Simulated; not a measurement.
## Structures of LiNbO3: which is lowest?

Plane-wave DFT with scalar-relativistic PAW potentials, cutoff 420 eV, Γ-centred meshes chosen by cell and gap, Gaussian smearing with energies taken to zero width. Every cell was relaxed (cell and atoms) in a run of its own, within the symmetry of its start. Functional: PBE+D3(BJ).

Relaxed structures (starts from databases or built by putting these elements on another compound's sites):
A. R3c, 10 atoms in the computed cell, a = 5.132 Å, c = 13.887 Å; sites (symmetry × multiplicity) Li 3. × 6, Nb 3. × 6, O 1 × 18; start: database
B. C2/m, 10 atoms in the computed cell, a = 5.024 Å, b = 9.608 Å, c = 4.995 Å, β = 103.0°; sites (symmetry × multiplicity) Li 2 × 4, Nb 2 × 4, O 1 × 8 + m × 4; start: database

Rank them by energy. Could pressure change the order?

```csv
structure,group,E − E(lowest) (meV/atom),V (Å³/atom),gap on mesh (eV)
A,R3c,0.0,10.56,3.59
B,C2/m,68,11.75,3.48
```

A is lowest, 68 meV/atom under B. The lowest is also the densest of these, so pressure wouldn't bring one of the others in at first order. Other structures may lie lower than all of these, and vibrations aren't counted.

Of two timed runs behind this (PBE+D3(BJ) cell relaxation; inputs of 10 atoms), the shorter needed 40 s of wall time and the longer 42 s, on 2 threads of Arm Neoverse V1 or Arm Neoverse V2. The hosts were shared, so the times are rough. The program was a development build.
